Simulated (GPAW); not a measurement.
# BAs (F-43m) in GPAW: further runs

Aim: see how the results for BAs move with the level of theory and the settings. Levels: PBEsol+D3(BJ)+ATM, PBEsol+D4. Tasks: relaxation of cell and atoms.

All numbers are computed with GPAW 26.7.0; they aren't measurements. Logs are shortened: lines on timing, memory, paths and dates and some standing lists are left out, and cuts for length are marked. The log counts tension as positive stress, the text compression.

**1. The structure**

The structure is cubic, space group F-43m (No. 216). Conventional cell: a = 4.777 Å, b = 4.777 Å, c = 4.777 Å, α = 90.00°, β = 90.00°, γ = 90.00°. Around As (site symmetry -43m) lie 4 B at 2.07 Å. B (site symmetry -43m) has 4 As at 2.07 Å as nearest neighbours.

**2. Relaxation of cell and atoms, PBEsol+D3(BJ)+ATM**

File run.py:

```python
from ase import Atoms
from ase.calculators.mixing import SumCalculator
from ase.filters import FrechetCellFilter
from ase.io import write
from ase.optimize import BFGS
from dftd3.ase import DFTD3
from gpaw import GPAW, PW, setup_paths

setup_paths.insert(0, '.')

atoms = Atoms(['As', 'B'],
              cell=[[0.0, 2.3885, 2.3885],
                    [2.3885, 0.0, 2.3885],
                    [2.3885, 2.3885, 0.0]],
              scaled_positions=[[0.75, 0.75, 0.75],
                                [0.0, 0.0, 0.0]],
              pbc=True)

calc = GPAW(mode=PW(800),
            xc='PBEsol',
            kpts={'size': (10, 10, 10), 'gamma': True},
            occupations={'name': 'fermi-dirac', 'width': 0.05},
            nbands=11,
            convergence={'density': 1e-05, 'forces': 0.0001},
            maxiter=150,
            txt='gpaw.txt')
atoms.calc = SumCalculator([calc, DFTD3(damping='d3bj', params_tweaks=dict(method='pbesol', atm=True))])
opt = BFGS(FrechetCellFilter(atoms), trajectory='relax.traj', logfile='-')
done = opt.run(fmax=0.02, steps=60)
calc.write('gs.gpw')
write('result.traj', atoms)
print('Converged:', done)
print('Cell:', atoms.cell.cellpar().round(4))
print('Volume:', round(atoms.get_volume(), 4))
print(atoms.get_scaled_positions().round(5))
```

Potentials or basis: PAW data sets generated in the run's folder for this functional, pw.

Command:

```sh
> gpaw-setup -f PBEsol As B
> OMP_NUM_THREADS=1 python run.py
```

gpaw.txt:

```text
__  _  _
 | _ |_)|_||  |
 |__||  | ||/\| - 26.7.0

Input parameters:
  mode=PW(ecut=800.0),
  convergence={'density': 1e-05, 'forces': 0.0001},
  kpts=MonkhorstPack(size=(10, 10, 10), gamma=True),
  maxiter=150,
  nbands=11,
  occupations=Occupations(name='fermi-dirac', width=0.05),
  xc=XC(name='PBEsol')

Diagonalizing LCAO Hamiltonian
Converting LCAO to pw mode

                   As

       B

Atoms  # Å, Bohr magnetons
|   | symbol |        x |        y |        z |    initial magnetic moments |
|---|--------|----------|----------|----------|-----------------------------|
| 0 |     As | 3.582750 | 3.582750 | 3.582750 | ( 0.0000,  0.0000,  0.0000) |
| 1 |      B | 0.000000 | 0.000000 | 0.000000 | ( 0.0000,  0.0000,  0.0000) |

Unit cell  # Å
| periodic |        x |        y |        z |  lengths |    angles |
|----------|----------|----------|----------|----------|-----------|
|      yes | 0.000000 | 2.388500 | 2.388500 | 3.377849 | 60.000000 |
|      yes | 2.388500 | 0.000000 | 2.388500 | 3.377849 | 60.000000 |
|      yes | 2.388500 | 2.388500 | 0.000000 | 3.377849 | 60.000000 |

Number of symmetries: 24
Symmetry operations  # r_c * U_cc + t_c -> r_c
|    | kind |            matrix            |
|----|------|------------------------------|
|  0 |  E   |  1, 0, 0,  0, 1, 0,  0, 0, 1 |
|  1 |  σ   |  1, 0, 0,  0, 0, 1,  0, 1, 0 |
|  2 |  σ   |  1, 0,-1,  0, 1,-1,  0, 0,-1 |
|  3 |  C3  |  1, 0,-1,  0, 0,-1,  0, 1,-1 |
|  4 |  C3  |  1,-1, 0,  0,-1, 1,  0,-1, 0 |
|  5 |  σ   |  1,-1, 0,  0,-1, 0,  0,-1, 1 |
|  6 |  σ   |  0, 1, 0,  1, 0, 0,  0, 0, 1 |
|  7 |  C3  |  0, 1, 0,  0, 0, 1,  1, 0, 0 |
|  8 |  C2  |  0, 1,-1,  1, 0,-1,  0, 0,-1 |
|  9 |  S4  |  0, 1,-1,  0, 0,-1,  1, 0,-1 |
| 10 |  C3  |  0, 0, 1,  1, 0, 0,  0, 1, 0 |
| 11 |  σ   |  0, 0, 1,  0, 1, 0,  1, 0, 0 |
| 12 |  S4  |  0, 0,-1,  1, 0,-1,  0, 1,-1 |
| 13 |  C3  |  0, 0,-1,  0, 1,-1,  1, 0,-1 |
[... 143 lines left out ...]
SCF iterations
|iter     | |      energy | eigst |  dens |force |
|---------|-|-------------|-------|-------|------|
|iter:   1| |  -12.845653 | -0.27 |       |      |
|iter:   2| |  -12.730303 | -2.33 | -0.73 |      |
|iter:   3| |  -12.264043 | -1.76 | -0.77 |      |
|iter:   4| |  -12.259046 | -3.20 | -1.47 |      |
|iter:   5| |  -12.259039 | -4.15 | -1.93 |      |
|iter:   6| |  -12.259053c| -5.57 | -2.68 |      |
|iter:   7| |  -12.259054c| -7.35 | -3.72 |      |
|iter:   8| |  -12.259054c| -7.75c| -4.21 |      |
|iter:   9| |  -12.259054c| -8.79c| -5.51c|      |
|iter:  10| |  -12.259054c| -9.80c| -6.06c|-16.25c|

Converged in 10 steps
Energy contributions relative to reference atoms: (reference = -62125.300425)

Energy contributions:
  Kinetic:          19.921948
  Coulomb:         -17.717871
  Zero:             -0.005594
  External:          0.000000
  Xc:              -14.457537
  Entropy:          -0.000000
  Spinorbit:         0.000000
  ----------------------------
  Free energy:     -12.259054
  Extrapolated:    -12.259054
[... 19 lines left out ...]
Gap: 1.084 eV
Transition (v -> c):
  (s=0, k=0, n=3, [0.00, 0.00, 0.00]) -> (s=0, k=24, n=4, [0.40, 0.40, 0.00])
Direct/indirect transitions are different
Direct gap: 3.258 eV
Transition at: (s=0, k=0, n=3, [0.00, 0.00, 0.00])

Stress tensor  # eV/Ang^3
|         x |         y |        z |
|-----------|-----------|----------|
|  0.001749 | -0.000000 | 0.000000 |
| -0.000000 |  0.001749 | 0.000000 |
|  0.000000 |  0.000000 | 0.001749 |

Forces  # eV/Ang
|        x |        y |        z |
|----------|----------|----------|
| -0.00000 | -0.00000 | -0.00000 |  # As   0
|  0.00000 |  0.00000 | -0.00000 |  # B    1

Interpolating wave functions to new cell

                   As

       B

Atoms  # Å, Bohr magnetons
|   | symbol |         x |        y |         z |    initial magnetic moments |
|---|--------|-----------|----------|-----------|-----------------------------|
| 0 |     As |  3.576154 | 3.576154 |  3.576154 | ( 0.0000,  0.0000,  0.0000) |
| 1 |      B | -0.000000 | 0.000000 | -0.000000 | ( 0.0000,  0.0000,  0.0000) |

Unit cell  # Å
| periodic |         x |         y |         z |  lengths |    angles |
|----------|-----------|-----------|-----------|----------|-----------|
|      yes | -0.000000 |  2.384103 |  2.384103 | 3.371630 | 60.000000 |
|      yes |  2.384103 | -0.000000 |  2.384103 | 3.371630 | 60.000000 |
|      yes |  2.384103 |  2.384103 | -0.000000 | 3.371630 | 60.000000 |

Number of symmetries: 24
Symmetry operations  # r_c * U_cc + t_c -> r_c
|    | kind |            matrix            |
|----|------|------------------------------|
|  0 |  E   |  1, 0, 0,  0, 1, 0,  0, 0, 1 |
|  1 |  σ   |  1, 0, 0,  0, 0, 1,  0, 1, 0 |
|  2 |  σ   |  1, 0,-1,  0, 1,-1,  0, 0,-1 |
|  3 |  C3  |  1, 0,-1,  0, 0,-1,  0, 1,-1 |
|  4 |  C3  |  1,-1, 0,  0,-1, 1,  0,-1, 0 |
|  5 |  σ   |  1,-1, 0,  0,-1, 0,  0,-1, 1 |
|  6 |  σ   |  0, 1, 0,  1, 0, 0,  0, 0, 1 |
|  7 |  C3  |  0, 1, 0,  0, 0, 1,  1, 0, 0 |
|  8 |  C2  |  0, 1,-1,  1, 0,-1,  0, 0,-1 |
|  9 |  S4  |  0, 1,-1,  0, 0,-1,  1, 0,-1 |
| 10 |  C3  |  0, 0, 1,  1, 0, 0,  0, 1, 0 |
| 11 |  σ   |  0, 0, 1,  0, 1, 0,  1, 0, 0 |
| 12 |  S4  |  0, 0,-1,  1, 0,-1,  0, 1,-1 |
| 13 |  C3  |  0, 0,-1,  0, 1,-1,  1, 0,-1 |
[... 143 lines left out ...]
SCF iterations
|iter     | |      energy | eigst |  dens |force |
|---------|-|-------------|-------|-------|------|
|iter:   1| |  -12.259329 | -3.04 |       |      |
|iter:   2| |  -12.259264 | -5.76 | -2.46 |      |
|iter:   3| |  -12.258861c| -5.02 | -2.50 |      |
|iter:   4| |  -12.258843c| -6.09 | -3.20 |      |
|iter:   5| |  -12.258842c| -7.32 | -3.77 |      |
|iter:   6| |  -12.258842c| -7.80c| -4.12 |      |
|iter:   7| |  -12.258842c| -9.13c| -5.25c|      |
|iter:   8| |  -12.258842c| -9.98c| -5.66c|-15.64c|

Converged in 8 steps
Energy contributions relative to reference atoms: (reference = -62125.300425)

Energy contributions:
  Kinetic:          20.536894
  Coulomb:         -18.212949
  Zero:             -0.005893
  External:          0.000000
  Xc:              -14.576894
  Entropy:          -0.000000
  Spinorbit:         0.000000
  ----------------------------
  Free energy:     -12.258842
  Extrapolated:    -12.258842
[... 19 lines left out ...]
Gap: 1.079 eV
Transition (v -> c):
  (s=0, k=0, n=3, [0.00, 0.00, 0.00]) -> (s=0, k=24, n=4, [0.40, 0.40, 0.00])
Direct/indirect transitions are different
Direct gap: 3.265 eV
Transition at: (s=0, k=0, n=3, [0.00, 0.00, 0.00])

Stress tensor  # eV/Ang^3
|         x |         y |         z |
|-----------|-----------|-----------|
| -0.003157 |  0.000000 | -0.000000 |
|  0.000000 | -0.003157 | -0.000000 |
| -0.000000 | -0.000000 | -0.003157 |

Forces  # eV/Ang
|       x |        y |       z |
|---------|----------|---------|
| 0.00000 |  0.00000 | 0.00000 |  # As   0
| 0.00000 | -0.00000 | 0.00000 |  # B    1

Interpolating wave functions to new cell

                   As

       B

Atoms  # Å, Bohr magnetons
|   | symbol |         x |        y |        z |    initial magnetic moments |
|---|--------|-----------|----------|----------|-----------------------------|
| 0 |     As |  3.556744 | 3.556744 | 3.556744 | ( 0.0000,  0.0000,  0.0000) |
| 1 |      B | -0.000000 | 0.000000 | 0.000000 | ( 0.0000,  0.0000,  0.0000) |

Unit cell  # Å
| periodic |         x |         y |        z |  lengths |    angles |
|----------|-----------|-----------|----------|----------|-----------|
|      yes | -0.000000 |  2.371163 | 2.371163 | 3.353330 | 60.000000 |
|      yes |  2.371163 | -0.000000 | 2.371163 | 3.353330 | 60.000000 |
|      yes |  2.371163 |  2.371163 | 0.000000 | 3.353330 | 60.000000 |

Number of symmetries: 24
Symmetry operations  # r_c * U_cc + t_c -> r_c
|    | kind |            matrix            |
|----|------|------------------------------|
|  0 |  E   |  1, 0, 0,  0, 1, 0,  0, 0, 1 |
|  1 |  σ   |  1, 0, 0,  0, 0, 1,  0, 1, 0 |
|  2 |  σ   |  1, 0,-1,  0, 1,-1,  0, 0,-1 |
|  3 |  C3  |  1, 0,-1,  0, 0,-1,  0, 1,-1 |
|  4 |  C3  |  1,-1, 0,  0,-1, 1,  0,-1, 0 |
|  5 |  σ   |  1,-1, 0,  0,-1, 0,  0,-1, 1 |
|  6 |  σ   |  0, 1, 0,  1, 0, 0,  0, 0, 1 |
|  7 |  C3  |  0, 1, 0,  0, 0, 1,  1, 0, 0 |
|  8 |  C2  |  0, 1,-1,  1, 0,-1,  0, 0,-1 |
|  9 |  S4  |  0, 1,-1,  0, 0,-1,  1, 0,-1 |
| 10 |  C3  |  0, 0, 1,  1, 0, 0,  0, 1, 0 |
| 11 |  σ   |  0, 0, 1,  0, 1, 0,  1, 0, 0 |
| 12 |  S4  |  0, 0,-1,  1, 0,-1,  0, 1,-1 |
| 13 |  C3  |  0, 0,-1,  0, 1,-1,  1, 0,-1 |
[... 143 lines left out ...]
SCF iterations
|iter     | |      energy | eigst |  dens |force |
|---------|-|-------------|-------|-------|------|
|iter:   1| |  -12.258094 | -2.10 |       |      |
|iter:   2| |  -12.257529 | -4.84 | -1.99 |      |
|iter:   3| |  -12.254032 | -4.08 | -2.03 |      |
|iter:   4| |  -12.253871c| -5.15 | -2.73 |      |
|iter:   5| |  -12.253861c| -6.39 | -3.30 |      |
|iter:   6| |  -12.253861c| -6.87 | -3.65 |      |
|iter:   7| |  -12.253861c| -8.21c| -4.78 |      |
|iter:   8| |  -12.253861c| -9.07c| -5.20c|      |
|iter:   9| |  -12.253861c|-10.28c| -6.53c|-15.98c|

Converged in 9 steps
Energy contributions relative to reference atoms: (reference = -62125.300425)

Energy contributions:
  Kinetic:          22.390114
  Coulomb:         -19.704095
  Zero:             -0.006788
  External:          0.000000
  Xc:              -14.933093
  Entropy:          -0.000000
  Spinorbit:         0.000000
  ----------------------------
  Free energy:     -12.253861
  Extrapolated:    -12.253861
[... 19 lines left out ...]
Gap: 1.062 eV
Transition (v -> c):
  (s=0, k=0, n=3, [0.00, 0.00, 0.00]) -> (s=0, k=24, n=4, [0.40, 0.40, 0.00])
Direct/indirect transitions are different
Direct gap: 3.286 eV
Transition at: (s=0, k=0, n=3, [0.00, 0.00, 0.00])

Stress tensor  # eV/Ang^3
|         x |         y |         z |
|-----------|-----------|-----------|
| -0.018310 | -0.000000 | -0.000000 |
| -0.000000 | -0.018310 |  0.000000 |
| -0.000000 |  0.000000 | -0.018310 |

Forces  # eV/Ang
|        x |       y |        z |
|----------|---------|----------|
| -0.00000 | 0.00000 |  0.00000 |  # As   0
|  0.00000 | 0.00000 | -0.00000 |  # B    1

# Writing to gs.gpw (mode='')
```

Wall time 48 s (1 thread of Arm Neoverse V1, shared host); peak memory 0.21 GiB.

What came out:

- Free energy: -12.7707 eV
- Relaxed volume: 13.33 Å³/atom
- Relaxed cell: a = 3.353 Å, b = 3.353 Å, c = 3.353 Å, α = 60.00°, β = 60.00°, γ = 60.00°
- Space group after relaxing (to 0.05 Å): F-43m (No. 216)
- Energy gained by relaxing: 2.6 meV/atom
- Ionic steps: 3
- Pressure after relaxing: 0.1 GPa
- Band gap on the k mesh: 1.06 eV, indirect (least direct gap 3.29 eV)
- Dispersion energy per atom: -0.258 eV

Step by step:
| step | energy change (eV) | largest force (eV/Å) | pressure (GPa) | volume (Å³) |
| --- | --- | --- | --- | --- |
| 1 | 0.0000 | 0.0000 | -3.03 | 27.25 |
| 2 | -0.0024 | 0.0000 | -2.28 | 27.10 |
| 3 | -0.0052 | 0.0000 | 0.06 | 26.66 |

Final structure:
```cif
data_structure
_symmetry_space_group_name_H-M 'P 1'
_symmetry_Int_Tables_number 1
_cell_length_a 3.3533
_cell_length_b 3.3533
_cell_length_c 3.3533
_cell_angle_alpha 60.000
_cell_angle_beta 60.000
_cell_angle_gamma 60.000
_cell_volume 26.66
loop_
_atom_site_label
_atom_site_type_symbol
_atom_site_fract_x
_atom_site_fract_y
_atom_site_fract_z
_atom_site_occupancy
As1 As 0.75000 0.75000 0.75000 1
B1 B 0.00000 0.00000 0.00000 1
```

Levels at points of the mesh, in eV from the valence-band top:
| k point | band 1 | band 2 | band 3 | band 4 | band 5 | band 6 | band 7 |
| --- | --- | --- | --- | --- | --- | --- | --- |
| (0.00, 0.00, 0.00) | -15.63 | 0.00 | 0.00 | 0.00 | 3.29 | 3.29 | 3.29 |
| (0.50, 0.50, 0.00) | -11.32 | -8.65 | -4.19 | -4.19 | 1.30 | 1.32 | 11.60 |
| (0.50, 0.50, 0.50) | -12.67 | -8.99 | -1.86 | -1.86 | 2.80 | 4.77 | 4.77 |

Caveat: the real-space grid changes only in steps as the cell moves. A k mesh can miss the band edges.

**3. Relaxation of cell and atoms, PBEsol+D4**

Changes to run.py since step 2:

```diff
@@ -5,3 +5,3 @@
 from ase.optimize import BFGS
-from dftd3.ase import DFTD3
+from dftd4.ase import DFTD4
 from gpaw import GPAW, PW, setup_paths
@@ -26,3 +26,3 @@
             txt='gpaw.txt')
-atoms.calc = SumCalculator([calc, DFTD3(damping='d3bj', params_tweaks=dict(method='pbesol', atm=True))])
+atoms.calc = SumCalculator([calc, DFTD4(method='pbesol')])
 opt = BFGS(FrechetCellFilter(atoms), trajectory='relax.traj', logfile='-')
```

Potentials or basis: PAW data sets generated in the run's folder for this functional, pw.

Command:

```sh
> gpaw-setup -f PBEsol As B
> OMP_NUM_THREADS=1 python run.py
```

Wall time 90 s (1 thread of Arm Neoverse V1, shared host); peak memory 0.25 GiB.

The run converged. Its results:

```yaml
Free_energy: -12.6875 eV
Relaxed_volume: 13.36 Å³/atom
Relaxed_cell: a = 3.355 Å, b = 3.355 Å, c = 3.355 Å, α = 60.00°, β = 60.00°, γ = 60.00°
Space_group_after_relaxing_to_0.05_Å: F-43m (No. 216)
Energy_gained_by_relaxing: 2.1 meV/atom
Ionic_steps: 3
Pressure_after_relaxing: 0.0 GPa
Band_gap_on_the_k_mesh: 1.06 eV, indirect (least direct gap 3.28 eV)
Dispersion_energy_per_atom: -0.216 eV
```

Step by step:
```csv
step,energy change (eV),largest force (eV/Å),pressure (GPa),volume (Å³)
1,0.0000,0.0000,-2.77,27.25
2,-0.0020,0.0000,-2.08,27.12
3,-0.0043,0.0000,0.05,26.71
```

Final structure:
```
CELL_PARAMETERS angstrom
0.00000 2.37261 2.37261
2.37261 0.00000 2.37261
2.37261 2.37261 0.00000
ATOMIC_POSITIONS crystal
As 0.75000 0.75000 0.75000
B 0.00000 0.00000 0.00000
```

Levels at points of the mesh, in eV from the valence-band top:
```
           k point  band 1  band 2  band 3  band 4  band 5  band 6  band 7
(0.00, 0.00, 0.00)  -15.61    0.00    0.00    0.00    3.28    3.28    3.28
(0.50, 0.00, 0.00)  -12.66   -8.97   -1.86   -1.86    2.79    4.77    4.77
(0.50, 0.50, 0.00)  -11.32   -8.64   -4.18   -4.18    1.30    1.32   11.58
(0.50, 0.50, 0.50)  -12.66   -8.97   -1.86   -1.86    2.79    4.77    4.77
```

Caveat: the real-space grid changes only in steps as the cell moves.

**4. The reference run**

An earlier run on the cell as given: functional PBEsol; potentials or basis PAW data sets generated in the run's folder for this functional; cutoff 800 eV; basis pw; k mesh 10 × 10 × 10; occupations fermi-dirac, width 0.05 eV; no spin polarisation.

* Pressure: -0.3 GPa
* Band gap on the k mesh: 1.08 eV, indirect (least direct gap 3.26 eV)

**5. The runs side by side**

```csv
task,level,cell,optimizer,fmax,max steps,convergence,gap on the mesh (eV),pressure (GPa),relaxed volume (Å³/atom)
relaxation of cell and atoms,PBEsol+D3(BJ)+ATM,relaxed,BFGS,0.02 eV/Å,60,density=1e-05 forces=0.0001,1.06,0.1,13.33
relaxation of cell and atoms,PBEsol+D4,relaxed,BFGS,0.02 eV/Å,60,density=1e-05 forces=0.0001,1.06,0.0,13.36
single point,PBEsol,as given,-,-,-,-,1.08,-0.3,-
```

Alike in all rows: potentials or basis PAW data sets generated in the run's folder for this functional, pw; no spin polarisation; k mesh 10 × 10 × 10; cutoff (eV) 800; smearing fermi-dirac 0.05 eV.

Caveats: the real-space grid changes only in steps as the cell moves (some runs).

Absolute energies hang on the potentials; compare differences alone.
